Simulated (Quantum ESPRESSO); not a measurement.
HfS2:

```
CELL_PARAMETERS angstrom
3.63966 0.00000 0.00000
-1.81983 3.15204 0.00000
0.00000 0.00000 6.05556
ATOMIC_POSITIONS crystal
Hf 0.00000 0.00000 0.00000
S 0.33333 0.66667 0.23605
S 0.66667 0.33333 0.76395
```

The cell is a database's computed one.

```yaml
Program: Quantum ESPRESSO 7.5
Task: phonons
Functional: vdW-DF-cx
Potentials_or_basis: PseudoDojo 0.4.1 SR PBE standard
Cutoff: 789 eV
Density_cutoff: 3157 eV
k_mesh: 6 × 6 × 4, shifted
Occupations: fermi-dirac, width 0.05 eV
Spin: no spin polarisation
Mixing_beta: 0.5
Most_SCF_iterations: 120
SCF_threshold: 6e-10 Ry
```

The cell and the atoms were relaxed first, to 21.83 Å³/atom (a = 3.606 Å, b = 3.606 Å, c = 5.817 Å, α = 90.00°, β = 90.00°, γ = 120.00°), and the response was taken there.

```
Hf S
1.0
     3.60561    0.00000    0.00000
    -1.80280    3.12255    0.00000
     0.00000    0.00000    5.81714
Hf S
1 2
Direct
  0.00000 0.00000 0.00000
  0.33333 0.66667 0.24988
  0.66667 0.33333 0.75012
```

The first run showed a gap, so the response started from a second, tighter run with fixed occupations.

Task: Which optical modes does the crystal have at the zone centre, and which show in infrared and Raman spectra?

Result: The optical modes are Eu + Eg + A2u + A1g. Infrared active: Eu + A2u. Raman active: Eg + A1g.

Optical modes at Γ, degenerate ones joined, polar ones without the macroscopic field:
| cm⁻¹ | components | symmetry | active in | IR intensity, summed ((D/Å)²/amu) |
| --- | --- | --- | --- | --- |
| 142 | 2 | Eu | IR | 54.88 |
| 257 | 2 | Eg | Raman | 0.00 |
| 304 | 1 | A2u | IR | 1.92 |
| 327 | 1 | A1g | Raman | 0.00 |

Caveat: the potentials were made for another functional, which shifts forces and pressure.

Time and hardware: the vdW-DF-cx phonon run behind this took 19 min of wall time on one thread of Intel Xeon Platinum 8488C (Sapphire Rapids). The host was shared with other jobs.
